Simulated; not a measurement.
SiO2:

```
Si O
1.0
     8.27706    0.00000    0.00000
     0.00000    4.40434    2.48102
     0.00000   -4.40434    2.48102
Si O
4 8
Direct
  0.06267 0.65976 0.33133
  0.56267 0.33133 0.65976
  0.43733 0.65976 0.33133
  0.93733 0.33133 0.65976
  0.95668 0.96807 0.53467
  0.50000 0.39658 0.39658
  0.04332 0.53467 0.96807
  0.75000 0.42639 0.73877
  0.45668 0.53467 0.96807
  0.25000 0.73877 0.42639
  0.54332 0.96807 0.53467
  0.00000 0.39658 0.39658
```

The cell comes from a database or a generator and needn't be the stable form of this composition.

Base run:

| Item | Value |
| --- | --- |
| Program | unnamed code |
| Functional | LDA |
| Potentials or basis | built-in PAW |
| Cutoff | 420 eV (not typed: the program's choice for these potentials) |
| k mesh | 4 × 6 × 6 |
| Occupations | fermi-dirac, width 0.05 eV |
| Spin | no spin polarisation |

Its results: band gap on the k mesh 5.58 eV, direct; pressure -1.5 GPa; largest force 0.104 eV/Å.

Task: The run is repeated on the same cell with these changes: functional from LDA to PBE; cutoff from 420 eV (not typed: the program's choice for these potentials) to 250 eV. What comes out?

Result: Band gap on the k mesh 5.67 eV, direct; pressure 6.7 GPa; largest force 0.489 eV/Å.

PBE binds less tightly than LDA, so the same cell stands under more pressure.

Caveats: the PAW data sets come from PBE, with cores solved anew for the run's functional, which leaves a small shift of forces and pressure (some runs); the pressure holds a Pulay correction of +60.9 GPa for the finite cutoff (some runs); the cutoff lies under the one recommended for these potentials (some runs).

Wall-clock times with 12 atoms in the input: PBE single point, 6.1 s; LDA band structure, 64 s. They ran on 4 threads of Arm Neoverse V1. Launch command: `dft run input.yaml --threads 4 --pin off --max-ram 11264MiB --backend cpu --events-out ev --progress --plain --runs-dir out`. The times give a sense of scale, and aren't a controlled comparison. The hosts were shared, and the program was a development build.
